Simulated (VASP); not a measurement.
# CsH (Pm-3m) in VASP: a series of runs

One crystal, CsH, is run at these levels: PBE; tasks: single point.

Everything below comes from runs of VASP 6.6.1. Logs are shortened: lines on timing, memory, paths and dates and some standing lists are left out, and cuts for length are marked.

### Step 1. Starting point

The structure is cubic, space group Pm-3m (No. 221). Conventional cell: a = 3.818 Å, b = 3.818 Å, c = 3.818 Å, α = 90.00°, β = 90.00°, γ = 90.00°. Cs (site symmetry m-3m) is surrounded by 8 H at 3.31 Å. Around H (site symmetry m-3m) lie 8 Cs at 3.31 Å.

The cell comes from a database or a generator and needn't be the stable form of this composition.

### Step 2. Single point, PBE

Input file INCAR:

```
ADDGRID = F ; ALGO = Normal
EDIFF = 1E-6 ; ENCUT = 350
GGA = PE ; ISIF = 2
ISMEAR = 0 ; LASPH = T
LCHARG = F ; LREAL = F
LWAVE = F ; NBANDS = 12
NELM = 100 ; PREC = Accurate
SIGMA = 0.05
```

Input file KPOINTS:

```
k-points
0
Gamma
  7 7 7
```

Input file POSCAR:

```
CsH
1.0
    3.8184085400      0.0000000000      0.0000000000
    0.0000000000      3.8184085400      0.0000000000
    0.0000000000      0.0000000000      3.8184085400
Cs H
1 1
Direct
    0.0000000000      0.0000000000      0.0000000000
    0.5000000000      0.5000000000      0.5000000000
```

Potentials or basis: VASP PAW PBE potentials, release 64 (Cs_sv, H).

The run is started by

```
> cat potpaw_PBE.64/Cs_sv/POTCAR potpaw_PBE.64/H/POTCAR > POTCAR
> mpirun -np 1 vasp_std > vasp.out
```

OUTCAR:

```text
EDIFF = 1E-6
   ENCUT = 350
   GGA = PE
   ISIF = 2
   ISMEAR = 0
   LASPH = T
   LREAL = F
   NELM = 100
   PREC = Accurate

 Found     20 irreducible k-points:

 Following reciprocal coordinates:
            Coordinates               Weight
  0.000000  0.000000  0.000000      1.000000
  0.142857  0.000000  0.000000      6.000000
  0.285714  0.000000  0.000000      6.000000
  0.428571  0.000000  0.000000      6.000000
  0.142857  0.142857  0.000000     12.000000
  0.285714  0.142857  0.000000     24.000000
   k-points           NKPTS =     20   k-points in BZ     NKDIM =     20   number of bands    NBANDS=     12
   number of dos      NEDOS =    301   number of ions     NIONS =      2
   total plane-waves  NPLWV =  13824
   dimension x,y,z NGX =    24 NGY =   24 NGZ =   24
   dimension x,y,z NGXF=    48 NGYF=   48 NGZF=   48
   ions per type =               1   1
   NGX,Y,Z   is equivalent  to a cutoff of  10.45, 10.45, 10.45 a.u.
   NGXF,Y,Z  is equivalent  to a cutoff of  20.90, 20.90, 20.90 a.u.
 SYSTEM =  unknown system
   PREC   = accura    normal or accurate (medium, high low for compatibility)
   ISTART =      0    job   : 0-new  1-cont  2-samecut
   ICHARG =      2    charge: 1-file 2-atom 10-const
   ISPIN  =      1    spin polarized calculation?
   LNONCOLLINEAR =      F non collinear calculations
   LSORBIT =      F    spin-orbit coupling
   LASPH  =      T    aspherical Exc in radial PAW
   ENCUT  =  350.0 eV  25.72 Ry    5.07 a.u.   5.82  5.82  5.82*2*pi/ulx,y,z
   NELM   =    100;   NELMIN=  2; NELMDL= -5     # of ELM steps
   EDIFF  = 0.1E-05   stopping-criterion for ELM
   LREAL  =      F    real-space projection
   EDIFFG = 0.1E-04   stopping-criterion for IOM
   NSW    =      0    number of steps for IOM
   IBRION =     -1    ionic relax: 0-MD 1-quasi-New 2-CG
   NFREE  =      0    steps in history (QN), initial steepest desc. (CG)
   ISIF   =      2    stress and relaxation
   ISYM   =      2    0-nonsym 1-usesym 2-fastsym
   POTIM  = 0.5000    time-step for ionic-motion
   TEBEG  =    0.0;   TEEND  =   0.0 temperature during run
   PSTRESS=    0.0 pullay stress
   NELECT =      10.0000    total number of electrons
   NUPDOWN=      -1.0000    fix difference up-down
   EMIN   =  10.00;   EMAX   =-10.00  energy-range for DOS
   EFERMI =   0.00;   METHOD = LEGACY
   ISMEAR =     0;   SIGMA  =   0.05  broadening in eV -4-tet -1-fermi 0-gaus
   EFERMI_NEDOS =   21; number of points for ismear=-14 and -15
   IALGO  =     38    algorithm
   IMIX   =      4    mixing-type and parameters
     AMIX     =   0.40;   BMIX     =  1.00
     AMIX_MAG =   1.60;   BMIX_MAG =  1.00
  volume/ion in A,a.u.               =      27.84       187.85
  Fermi-wavevector in a.u.,A,eV,Ry     =   0.923689  1.745519 11.608509  0.853201
  Thomas-Fermi vector in A             =   2.049353
   LORBIT       =      0    0 simple, 1 ext, 2 COOP (PROOUT), +10 PAW based schemes
   GGA     = PE    functional components
   LHFCALC =     F    Hartree Fock is set to
   AEXX    =    0.0000 exact exchange contribution
   IVDW    =     0    specifies the selected vdW correction
   LEPSILON=     F    determine dielectric tensor
   LRPA    =     F    only Hartree local field effects (RPA)
 non-spin polarized calculation
 Gauss-broadening in eV      SIGMA  =   0.05
  energy-cutoff  :      350.00
  volume of cell :       55.67
 maximum number of plane-waves:       846
 NGX is ok and might be reduce to    24
   NGX = 11   NGY = 11   NGZ = 11

 number of electron      10.0000000 magnetization

 number of electron       9.9999991 magnetization

 Free energy of the ion-electron system (eV)
  ---------------------------------------------------
  ext. energy  EPLUGINS =         0.00000000
  ---------------------------------------------------
  free energy    TOTEN  =        -4.44121753 eV

  energy without entropy =       -4.44121753  energy(sigma->0) =       -4.44121753

 E-fermi :   0.7014     XC(G=0):  -7.9431

 val. band max:        0.4524047694   @ k =   0.4286   0.4286   0.4286
 cond. band min:       3.4975903644   @ k =   0.4286   0.0000   0.0000
 fundamental gap:      3.0451855950
 Fermi energy:         0.7014488299

 k-point     1 :       0.0000    0.0000    0.0000
  band No.  band energies     occupation
      1     -21.1289      2.00000
      2      -7.2092      2.00000
      3      -7.2092      2.00000
      4      -7.2092      2.00000
      5      -1.2724      2.00000
      6       4.0528      0.00000
      7       4.0528      0.00000
      8       7.8567      0.00000
      9      10.0936      0.00000
     10      10.0936      0.00000
     11      10.0936      0.00000
     12      11.1138      0.00000

 k-point     2 :       0.1429    0.0000    0.0000
  band No.  band energies     occupation
      1     -21.1005      2.00000
      2      -7.5471      2.00000
      3      -7.1811      2.00000
      4      -7.1811      2.00000
      5      -0.9716      2.00000
      6       4.1736      0.00000
      7       4.4268      0.00000
      8       7.4004      0.00000
      9       8.8542      0.00000
     10       8.8542      0.00000
     11      10.1672      0.00000
     12      11.5817      0.00000

 k-point     3 :       0.2857    0.0000    0.0000
  band No.  band energies     occupation
      1     -21.0353      2.00000
      2      -8.1998      2.00000
      3      -7.1165      2.00000
      4      -7.1165      2.00000
      5      -0.3084      2.00000
      6       4.3176      0.00000
      7       4.4827      0.00000
      8       7.5780      0.00000
      9       7.5780      0.00000
     10       8.0540      0.00000
     11      10.3447      0.00000
     12      11.6188      0.00000

 k-point     4 :       0.4286    0.0000    0.0000
  band No.  band energies     occupation
      1     -20.9817      2.00000
      2      -8.6519      2.00000
      3      -7.0633      2.00000
      4      -7.0633      2.00000
      5       0.3309      2.00000
      6       3.4976      0.00000
      7       4.7847      0.00000
      8       6.8780      0.00000
      9       6.8780      0.00000
     10      10.4044      0.00000
     11      10.5012      0.00000
     12      10.5245      0.00000

 k-point     5 :       0.1429    0.1429    0.0000
  band No.  band energies     occupation
      1     -21.0724      2.00000
      2      -7.5495      2.00000
      3      -7.4713      2.00000
      4      -7.1533      2.00000
      5      -0.7231      2.00000
      6       4.3677      0.00000
      7       4.7838      0.00000
      8       6.8163      0.00000
      9       8.6734      0.00000
     10       8.7344      0.00000
     11       9.4336      0.00000
     12      10.8206      0.00000

 k-point     6 :       0.2857    0.1429    0.0000
  band No.  band energies     occupation
      1     -21.0078      2.00000
      2      -8.1540      2.00000
      3      -7.4239      2.00000
      4      -7.0898      2.00000
      5      -0.2128      2.00000
      6       4.3452      0.00000
      7       5.0733      0.00000
      8       6.9593      0.00000
      9       7.6814      0.00000
     10       8.3053      0.00000
     11       9.4331      0.00000
     12      11.0600      0.00000

 [... further k-points ...]

------------------------ aborting loop because EDIFF is reached ----------------------------------------

  FORCE on cell =-STRESS in cart. coord.  units (eV):
  Direction    XX          YY          ZZ          XY          YZ          ZX
  --------------------------------------------------------------------------------------
  -------------------------------------------------------------------------------------
  Total        0.0633304      0.0633304      0.0633304      0.0000000      0.0000000      0.0000000
  in kB        1.8225347      1.8225347      1.8225347      0.0000000      0.0000000      0.0000000
  external PRESSURE =       1.8225347 kB  Pullay stress =       0.0000000 kB

 VOLUME and BASIS-vectors are now :
 -----------------------------------------------------------------------------
  energy-cutoff  :      350.00
  volume of cell :       55.67
      direct lattice vectors                 reciprocal lattice vectors
     3.818408540  0.000000000  0.000000000     0.261889211  0.000000000  0.000000000
     0.000000000  3.818408540  0.000000000     0.000000000  0.261889211  0.000000000
     0.000000000  0.000000000  3.818408540     0.000000000  0.000000000  0.261889211

 POSITION                                       TOTAL-FORCE (eV/Angst)
 -----------------------------------------------------------------------------------
      0.00000      0.00000      0.00000         0.000000      0.000000      0.000000
      1.90920      1.90920      1.90920         0.000000      0.000000      0.000000
 -----------------------------------------------------------------------------------
    total drift:                                0.000000      0.000000      0.000000

  FREE ENERGIE OF THE ION-ELECTRON SYSTEM (eV)
  ---------------------------------------------------
  free  energy   TOTEN  =        -4.4412175279 eV

  energy  without entropy=       -4.4412175279  energy(sigma->0) =       -4.44121753
```

Wall time 4.1 s (1 thread of Intel Xeon Platinum 8488C (Sapphire Rapids), shared host); peak memory 0.13 GiB.

These settings aren't checked as converged: the numbers below hold their error.

Results:

```yaml
Free_energy: -4.4412 eV
Pressure: 0.2 GPa
Band_gap_on_the_k_mesh: 3.05 eV, indirect (least direct gap 3.17 eV)
```

Caveat: spin-orbit coupling is left out, which moves the levels of the heavy elements; an odd mesh through Γ misses points on the zone boundary, where band edges often lie.

### Step 3. Single point, PBE

Edit INCAR of step 2 so:

```diff
@@ -1,3 +1,3 @@
 ADDGRID = F ; ALGO = Normal
-EDIFF = 1E-6 ; ENCUT = 350
+EDIFF = 1E-6 ; ENCUT = 450
 GGA = PE ; ISIF = 2
```

KPOINTS is that of step 2.

POSCAR is that of step 2.

Potentials or basis: VASP PAW PBE potentials, release 64 (Cs_sv, H).

The run is started by

```
> cat potpaw_PBE.64/Cs_sv/POTCAR potpaw_PBE.64/H/POTCAR > POTCAR
> mpirun -np 1 vasp_std > vasp.out
```

OUTCAR:

```text
EDIFF = 1E-6
   ENCUT = 450
   GGA = PE
   ISIF = 2
   ISMEAR = 0
   LASPH = T
   LREAL = F
   NELM = 100
   PREC = Accurate

 Found     20 irreducible k-points:

 Following reciprocal coordinates:
            Coordinates               Weight
  0.000000  0.000000  0.000000      1.000000
  0.142857  0.000000  0.000000      6.000000
  0.285714  0.000000  0.000000      6.000000
  0.428571  0.000000  0.000000      6.000000
  0.142857  0.142857  0.000000     12.000000
[... 165 lines left out ...]

 [... further k-points ...]

------------------------ aborting loop because EDIFF is reached ----------------------------------------

  FORCE on cell =-STRESS in cart. coord.  units (eV):
  Direction    XX          YY          ZZ          XY          YZ          ZX
  --------------------------------------------------------------------------------------
  -------------------------------------------------------------------------------------
  Total        0.1239256      0.1239256      0.1239256     -0.0000000     -0.0000000     -0.0000000
  in kB        3.5663552      3.5663552      3.5663552     -0.0000000     -0.0000000     -0.0000000
  external PRESSURE =       3.5663552 kB  Pullay stress =       0.0000000 kB

 VOLUME and BASIS-vectors are now :
 -----------------------------------------------------------------------------
  energy-cutoff  :      450.00
  volume of cell :       55.67
      direct lattice vectors                 reciprocal lattice vectors
     3.818408540  0.000000000  0.000000000     0.261889211  0.000000000  0.000000000
     0.000000000  3.818408540  0.000000000     0.000000000  0.261889211  0.000000000
     0.000000000  0.000000000  3.818408540     0.000000000  0.000000000  0.261889211

 POSITION                                       TOTAL-FORCE (eV/Angst)
 -----------------------------------------------------------------------------------
      0.00000      0.00000      0.00000         0.000000      0.000000      0.000000
      1.90920      1.90920      1.90920         0.000000      0.000000      0.000000
 -----------------------------------------------------------------------------------
    total drift:                                0.000000      0.000000      0.000000

  FREE ENERGIE OF THE ION-ELECTRON SYSTEM (eV)
  ---------------------------------------------------
  free  energy   TOTEN  =        -4.4445494248 eV

  energy  without entropy=       -4.4445494248  energy(sigma->0) =       -4.44454942
```

OSZICAR:

```text
N       E                     dE             d eps       ncg     rms          rms(c)
DAV:   1     0.439848271926E+02    0.43985E+02   -0.41125E+03   480   0.637E+02
DAV:   2    -0.149401943461E+01   -0.45479E+02   -0.41857E+02   604   0.112E+02
DAV:   3    -0.517609210728E+01   -0.36821E+01   -0.36743E+01   588   0.338E+01
DAV:   4    -0.520312015629E+01   -0.27028E-01   -0.27027E-01   532   0.331E+00
DAV:   5    -0.520320449737E+01   -0.84341E-04   -0.84341E-04   624   0.201E-01    0.351E+00
DAV:   6    -0.456947073112E+01    0.63373E+00   -0.60460E-01   552   0.283E+00    0.144E+00
DAV:   7    -0.443344375553E+01    0.13603E+00   -0.58241E-01   552   0.267E+00    0.587E-01
DAV:   8    -0.445114443036E+01   -0.17701E-01   -0.63843E-02   512   0.954E-01    0.354E-01
DAV:   9    -0.444448601301E+01    0.66584E-02   -0.11787E-02   564   0.396E-01    0.625E-02
DAV:  10    -0.444453468113E+01   -0.48668E-04   -0.13054E-03   536   0.141E-01    0.207E-02
DAV:  11    -0.444454443266E+01   -0.97515E-05   -0.25761E-05   580   0.266E-02    0.113E-02
DAV:  12    -0.444454952562E+01   -0.50930E-05   -0.65248E-06   568   0.111E-02    0.883E-03
DAV:  13    -0.444454942476E+01    0.10086E-06   -0.39934E-06   520   0.695E-03
   1 F= -.44445494E+01 E0= -.44445494E+01  d E =-.164451E-14
```

stdout:

```text
POSCAR found type information on POSCAR CsH
 POSCAR found :  2 types and       2 ions
 scaLAPACK will be used
 LDA part: xc-table for (Slater+PW92), standard interpolation
 POSCAR, INCAR and KPOINTS ok, starting setup
 FFT: planning ... GRIDC
 FFT: planning ... GRID_SOFT
 FFT: planning ... GRID
 WAVECAR not read
 entering main loop
```

Wall time 7.2 s (1 thread of Intel Xeon Platinum 8488C (Sapphire Rapids), shared host); peak memory 0.15 GiB.

These settings aren't checked as converged: the numbers below hold their error.

What came out:

* Free energy: -4.4445 eV
* Pressure: 0.4 GPa
* Band gap on the k mesh: 3.05 eV, indirect (least direct gap 3.17 eV)

Caveat: spin-orbit coupling is left out, which moves the levels of the heavy elements; an odd mesh through Γ misses points on the zone boundary, where band edges often lie.

### Step 4. Single point, PBE

Edit INCAR of step 3 so:

```diff
@@ -3,3 +3,3 @@
 GGA = PE ; ISIF = 2
-ISMEAR = 0 ; LASPH = T
+ISMEAR = -5 ; LASPH = T
 LCHARG = F ; LREAL = F
```

KPOINTS is that of step 3.

POSCAR is that of step 3.

Potentials or basis: VASP PAW PBE potentials, release 64 (Cs_sv, H).

The run is started by

```
> cat potpaw_PBE.64/Cs_sv/POTCAR potpaw_PBE.64/H/POTCAR > POTCAR
> mpirun -np 1 vasp_std > vasp.out
```

OUTCAR:

```text
EDIFF = 1E-6
   ENCUT = 450
   GGA = PE
   ISIF = 2
   ISMEAR = -5
   LASPH = T
   LREAL = F
   NELM = 100
   PREC = Accurate

 Found     20 irreducible k-points:

 Following reciprocal coordinates:
            Coordinates               Weight
  0.000000  0.000000  0.000000      1.000000
  0.142857  0.000000  0.000000      6.000000
  0.285714  0.000000  0.000000      6.000000
  0.428571  0.000000  0.000000      6.000000
[... 166 lines left out ...]

 [... further k-points ...]

------------------------ aborting loop because EDIFF is reached ----------------------------------------

  FORCE on cell =-STRESS in cart. coord.  units (eV):
  Direction    XX          YY          ZZ          XY          YZ          ZX
  --------------------------------------------------------------------------------------
  -------------------------------------------------------------------------------------
  Total        0.1239256      0.1239256      0.1239256      0.0000000      0.0000000      0.0000000
  in kB        3.5663553      3.5663553      3.5663553      0.0000000      0.0000000      0.0000000
  external PRESSURE =       3.5663553 kB  Pullay stress =       0.0000000 kB

 VOLUME and BASIS-vectors are now :
 -----------------------------------------------------------------------------
  energy-cutoff  :      450.00
  volume of cell :       55.67
      direct lattice vectors                 reciprocal lattice vectors
     3.818408540  0.000000000  0.000000000     0.261889211  0.000000000  0.000000000
     0.000000000  3.818408540  0.000000000     0.000000000  0.261889211  0.000000000
     0.000000000  0.000000000  3.818408540     0.000000000  0.000000000  0.261889211

 POSITION                                       TOTAL-FORCE (eV/Angst)
 -----------------------------------------------------------------------------------
      0.00000      0.00000      0.00000         0.000000      0.000000      0.000000
      1.90920      1.90920      1.90920         0.000000      0.000000      0.000000
 -----------------------------------------------------------------------------------
    total drift:                                0.000000      0.000000      0.000000

  FREE ENERGIE OF THE ION-ELECTRON SYSTEM (eV)
  ---------------------------------------------------
  free  energy   TOTEN  =        -4.4445494247 eV

  energy  without entropy=       -4.4445494247  energy(sigma->0) =       -4.44454942
```

stdout:

```text
POSCAR found type information on POSCAR CsH
 POSCAR found :  2 types and       2 ions
 scaLAPACK will be used
 LDA part: xc-table for (Slater+PW92), standard interpolation
 POSCAR, INCAR and KPOINTS ok, starting setup
 FFT: planning ... GRIDC
 FFT: planning ... GRID_SOFT
 FFT: planning ... GRID
 WAVECAR not read
 entering main loop
```

Run time: 7 s. Hardware: 1 thread of Intel Xeon Platinum 8488C (Sapphire Rapids), shared host; peak memory 0.15 GiB.

These settings aren't checked as converged: the numbers below hold their error.

What came out:

* Free energy: -4.4445 eV
* Pressure: 0.4 GPa
* Band gap on the k mesh: 3.05 eV, indirect (least direct gap 3.17 eV)

Caveat: spin-orbit coupling is left out, which moves the levels of the heavy elements; an odd mesh through Γ misses points on the zone boundary, where band edges often lie.
